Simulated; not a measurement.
Crystal: CuO.

```
Cu O
1.0
     2.34465   -1.71340    0.00000
     2.34465    1.71340    0.00000
    -0.86055    0.00000    5.05944
Cu O
2 2
Direct
  0.00320 0.49680 0.00000
  0.49680 0.00320 0.50000
  0.57140 0.40560 0.25370
  0.40560 0.57140 0.75370
```

Base run:

| Quantity | Value |
| --- | --- |
| Program | unnamed code |
| Functional | PBEsol |
| Potentials or basis | built-in PAW |
| Cutoff | 420 eV (not typed: the program's choice for these potentials) |
| k mesh | 10 × 10 × 5 |
| Occupations | fermi-dirac, width 0.05 eV |
| Spin | no spin polarisation |

Its results: band gap on the k mesh none (metal or under the smearing width); pressure -2.7 GPa; largest force 0.757 eV/Å.

The run is repeated on the same cell with these changes: functional from PBEsol to BLYP. What comes out?

Band gap on the k mesh none (metal or under the smearing width); pressure 12.4 GPa; largest force 0.779 eV/Å.

BLYP binds less tightly than PBEsol, so the same cell stands under more pressure.

Caveats: the run has no spin polarisation; semilocal functionals often make such compounds metallic where correlation or magnetic order opens a gap, which also shifts bond lengths; the PAW data sets come from PBE, with cores solved anew for the run's functional, which leaves a small shift of forces and pressure.

Time and hardware: of two timed runs behind this (inputs of 4 atoms), the shorter took 19 s of wall time and the longer 28 s, on 2 threads of Arm Neoverse V2. Among them: BLYP band structure, 19 s. Launch command: `dft run input.yaml --threads 2 --pin off --max-ram 5632MiB --backend cpu --events-out ev --progress --plain --runs-dir out`. The hosts were shared with other jobs. The program was a development build.
